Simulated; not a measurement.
# Straining CrB₂

The calculation used an electronic-structure code, DFT PBE, scalar-relativistic, plane waves, PAW. Run with 420 eV cutoff, 18×18×14 k-mesh, Gaussian smearing of 0.10 eV, collinear spin.

The relaxed crystal:

```
CELL_PARAMETERS angstrom
2.95851 0.00000 0.00000
-1.47926 2.56215 0.00000
0.00000 0.00000 3.02960
ATOMIC_POSITIONS crystal
Cr 0.00000 0.00000 0.00000
B 0.33333 0.66667 0.50000
B 0.66667 0.33333 0.50000
```

Deformation: all cell vectors scaled alike, the atoms relaxed, all within the symmetry that the strain leaves. Energies are extrapolated to zero smearing.

| strain (%) | ΔE (meV/atom) | a (Å) | b (Å) | c (Å) | moment (μB/cell) |
| --- | --- | --- | --- | --- | --- |
| -3.0 | 55.8 | 2.870 | 2.870 | 2.939 | 0.74 |
| -2.0 | 23.6 | 2.899 | 2.899 | 2.969 | 0.83 |
| -1.0 | 5.4 | 2.929 | 2.929 | 2.999 | 0.92 |
| +0.0 | 0.0 | 2.959 | 2.959 | 3.030 | 1.07 |
| +1.0 | 5.1 | 2.988 | 2.988 | 3.060 | 1.32 |
| +2.0 | 19.2 | 3.018 | 3.018 | 3.090 | 1.50 |
| +3.0 | 41.7 | 3.047 | 3.047 | 3.120 | 1.67 |

(1) What stiffness (1/V) d²E/dε² at zero strain does a cubic fit over all points give?

## Answers

(1) A cubic fit gives (1/V) d²E/dε² = 2274 GPa at zero strain (nine times the bulk modulus at fixed shape).

Run times: 7 of the runs behind this (PBE single point; inputs of 3 atoms) needed 19 to 52 s of wall time each (median 19 s), on one thread (processor not recorded). The program was a development build.
